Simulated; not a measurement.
## CdSe under changes of volume

One of the cells (28.942 Å³/atom); the others are scaled copies at fixed shape and fractional positions:

```
Cd Se
1.0
     0.00000    3.07027    3.07027
     3.07027    0.00000    3.07027
     3.07027    3.07027    0.00000
Cd Se
1 1
Direct
  0.00000 0.00000 0.00000
  0.25000 0.25000 0.25000
```

Measurements of this composition are mostly on another form, of space group No. 186.

```yaml
Program: an electronic-structure code
Functional: r2SCAN
Potentials_or_basis: all-electron LAPW, scalar-relativistic
Cutoff: 266 eV (chosen from the basis error)
Basis_error_allowed: 0.001 eV/atom
k_mesh: 8 × 8 × 8
Occupations: fermi-dirac, width 0.05 eV
Spin: no spin polarisation
```

```tsv
volume (Å³/atom)	energy over the lowest point (meV/atom)	pressure (GPa)	gap on the mesh (eV)
27.206	16.54	3.4	1.18
27.784	6.60	2.1	1.13
28.363	?	?	?
28.942	0.00	-0.2	1.04
29.521	2.42	-1.1	0.99
30.100	8.13	-2.0	0.95
30.679	16.78	-2.8	0.91
```

Q: What does the run at 28.363 Å³/atom give?

A: Energy over the lowest point 1.25 meV/atom; pressure 0.9 GPa; gap on the mesh 1.08 eV.

Worked out: A Birch-Murnaghan fit of order 3 (a polynomial in V^(-2/3)) to the other rows has its minimum at 28.84 Å³/atom with B0 = V·E''(V) = 52 GPa and B' = 4.6. It gives 1.24 meV/atom at 28.363 Å³/atom, against the run's 1.25, and -dE/dV = 0.9 GPa, against 0.9. A straight line through the other rows of the gap, of slope -2.26 eV per unit of ln V (its deformation potential), gives 1.08 eV, against the run's 1.08.

Energies are extrapolated to zero smearing.

Spin-orbit coupling on Cd, Se is left out.

Time and hardware: 7 timed runs behind this (r2SCAN single point; inputs of 2 atoms) took 21 s of wall time each, on one thread of Arm Neoverse V2. Launch command: `dft run input.yaml --threads 1 --pin off --max-ram 3072MiB --backend cpu --events-out ev --progress --plain --runs-dir out`. The hosts were shared, and the program was a development build.
